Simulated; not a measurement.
## Relaxation of Rb

These are results of DFT PBEsol, scalar-relativistic, plane waves, PAW, not measurements. Settings: 420 eV cutoff, 12×12×12 k-mesh, Gaussian smearing of 0.10 eV, no spin polarisation.

What was changed in Sr: Sr → Rb on all its sites, cell and atoms relaxed.

Command:

```bash
dft run input.yaml --threads 1 --pin off --max-ram 2560MiB --backend cpu --events-out ev --progress --plain --runs-dir out
```

Input:

```yaml
crystal:
  lattice:
    - [-2.5449119074, 2.5449119074, 2.5449119074]
    - [2.5449119074, -2.5449119074, 2.5449119074]
    - [2.5449119074, 2.5449119074, -2.5449119074]
  atoms:
    - { symbol: Rb, position: [0.0, 0.0, 0.0] }
basis:
  ecutwfc: 420
kpoints:
  mp_grid: { grid: [12, 12, 12] }
hamiltonian:
  xc: pbesol
scf:
  occupations: { method: gaussian, width: 0.1 }
output:
  forces: true
  stress: true
  eigenvalues: true
relax:
  adjacent_minimum: "off"
  f_tol: 0.01
  max_steps: 60
  cell: { stress_tol: 0.1 }
```

F is the free energy. Steps run on the plane waves of an earlier cell, but the last one, and at times one on the way, on a freshly chosen basis, so a repeated geometry can differ a little in energy.

Steps:

```csv
step,F − F(1) (eV),largest force component (eV/Å),V (Å³/atom),P (GPa)
1,0.0000,0.000,65.929,1.32
2,-0.0188,0.000,68.478,1.06
3,-0.0610,0.000,78.850,0.32
4,-0.0676,0.000,84.402,0.07
5,-0.0680,0.000,86.163,0.01
6,-0.0682,0.000,86.163,0.01
```

Relaxed structure:

```yaml
crystal:
  lattice:
    - [-2.78241, 2.78241, 2.78241]
    - [2.78241, -2.78241, 2.78241]
    - [2.78241, 2.78241, -2.78241]
  atoms:
    - { symbol: Rb, position: [0.00000, 0.00000, 0.00000] }
```

The structure is cubic, space group Im-3m (No. 229). The conventional cell has a = 5.565 Å, b = 5.565 Å, c = 5.565 Å, α = 90.00°, β = 90.00°, γ = 90.00°.

The run converged. The run took 19 s on 1 thread of Arm Neoverse V1, on a shared host, peak memory 0.36 GiB.